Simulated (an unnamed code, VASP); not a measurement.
**Li2S in VASP and in the unnamed code**

```
Li S
1.0
     0.00000    2.72060    2.72060
     2.72060    0.00000    2.72060
     2.77768    2.77768   -0.05708
Li S
2 1
Direct
  0.24628 0.24628 0.26115
  0.75372 0.75372 0.73885
  0.00000 0.00000 0.00000
```

Alike in both runs: task single point; functional PBE; k mesh 8 × 8 × 8; occupations gaussian, width 0.02 eV; no spin polarisation.

|  | VASP | unnamed code |
| --- | --- | --- |
| version | VASP 6.6.1 | unnamed code |
| potentials or method | VASP PAW PBE potentials, release 64 (Li_sv, S) | scalar-relativistic, plane waves, PAW |
| plane-wave cutoff (eV) | 520 | 420 |
| valence electrons in the cell | 12 | 12 |

VASP gave:

```
gap on the k mesh at the Fermi level (eV) : 3.22
least direct gap on the mesh (eV)         : 4.74
rms of the force components (eV/Å)        : 0.043
```

**Question.** What did the unnamed code give for the same quantities?

**Answer.** gap on the k mesh at the Fermi level (eV): 3.22; least direct gap on the mesh (eV): 4.73; rms of the force components (eV/Å): 0.043.

Atom by atom the forces differ by 0.000 eV/Å (rms over components).

 A k mesh can miss the band edges.
